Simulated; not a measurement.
Si:

```xyz
1
Lattice="-1.6269 1.6269 1.3203 1.6269 -1.6269 1.3203 1.6269 1.6269 -1.3203" Properties=species:S:1:pos:R:3 pbc="T T T"
Si    0.0000    0.0000    0.0000
```

This isn't the form of Si at room conditions, which is diamond.

- Program: an electronic-structure code
- Task: relaxation of cell and atoms
- Functional: revPBE
- Potentials or basis: built-in PAW
- Cutoff: 420 eV (not typed: the program's choice for these potentials)
- k mesh: 13 × 13 × 13
- Occupations: fermi-dirac, width 0.05 eV
- Spin: no spin polarisation

At the start: volume 13.98 Å³/atom.

Question: Where does the relaxation end?

Answer: It ends after 7 steps and the volume is 14.65 Å³/atom (+4.8 %); space group I4/mmm (No. 139, to 0.05 Å).

Step by step:
| step | energy change (eV) | largest force (eV/Å) | volume (Å³) |
| --- | --- | --- | --- |
| 1 | 0.0000 | 0.0000 | 13.98 |
| 2 | -0.0113 | 0.0000 | 14.43 |
| 3 | -0.0121 | 0.0000 | 14.98 |
| 4 | -0.0162 | 0.0000 | 14.68 |
| 5 | -0.0162 | 0.0000 | 14.67 |
| 6 | -0.0162 | 0.0000 | 14.65 |
| 7 | -0.0165 | 0.0000 | 14.65 |

Final structure:
```
Si
1.0
    -1.67564    1.67564    1.30444
     1.67564   -1.67564    1.30444
     1.67564    1.67564   -1.30444
Si
1
Cartesian
  0.0000 0.0000 0.0000
```

Caveat: the plane-wave basis is chosen anew once the cell has moved, so the energies of steps on either side of that aren't comparable; the PAW data sets come from PBE, with cores solved anew for the run's functional, which leaves a small shift of forces and pressure.

Cost: the revPBE cell relaxation behind this took 4.7 s of wall time on 2 threads of Arm Neoverse V2, with a peak memory of 0.28 GiB. Launch command: `dft run input.yaml --threads 2 --pin off --max-ram 5632MiB --backend cpu --events-out ev --progress --plain --runs-dir out`. The host was shared, and the program was a development build.
